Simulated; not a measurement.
What DFT gives for BaHI

```xyz
6
Lattice="4.8607 0.0000 0.0000 0.0000 4.8607 0.0000 0.0000 0.0000 7.9203" Properties=species:S:1:pos:R:3 pbc="T T T"
Ba    0.0000    2.4304    1.5049
Ba    2.4304    0.0000    6.4155
H     0.0000    0.0000    0.0000
H     2.4304    2.4304    0.0000
I     0.0000    2.4304    5.3858
I     2.4304    0.0000    2.5345
```

Single point with PBE, no spin polarisation. Cutoff 420 eV, PAW datasets, 5×5×4 Γ-centred k mesh, fermi-dirac filling (width 0.1 eV).

(1) What is the band gap?

(2) What do density and ELF say about some of the short contacts?

(3) How is the charge shared?

(4) What is the formation energy?

(5) What does the stress say?

(6) Where is the largest force?

Origin: a database entry at a rescaled volume. Caveats: no spin-orbit coupling, which can shift this gap by tenths of an eV.

Answers

(1) The gap is 2.43 eV, direct at the points sampled. A semilocal functional usually gives too small a gap.

(2) Ba–H at 2.86 Å: least valence density 0.11 e/Å³ and ELF 0.16 there, a closed-shell (ionic or weak) contact. I–H at 3.51 Å: least valence density 0.06 e/Å³ and ELF 0.10 there, a closed-shell (ionic or weak) contact. I–Ba at 3.59 Å: least valence density 0.10 e/Å³ and ELF 0.09 there, a closed-shell (ionic or weak) contact. These are pseudo-fields; inside the PAW spheres they differ from the all-electron ones.

(3) Bader charges in e: Ba +1.45, H -0.69, I -0.76. In the mean Ba gives up most and I takes most.

(4) -1.21 eV an atom against the elements' usual phases (free molecules for gases, crystals otherwise, with no correction for O₂ or N₂), so it is bound against them; other compounds may still compete. Relaxing would lower it.

(5) The pressure is -1.2 GPa (compression positive), so with the atoms held at these fractions the cell would first shrink.

(6) The largest is on Ba1 (and as large on other atoms): 0.62 eV/Å, components (0.00, 0.00, -0.62). It makes 58° with the line to a nearest neighbour, H3 at 2.86 Å.

Time and hardware: the run behind this (6 atoms in its input) took 59 s (wall time) on one thread (processor not recorded). The program was a development build.
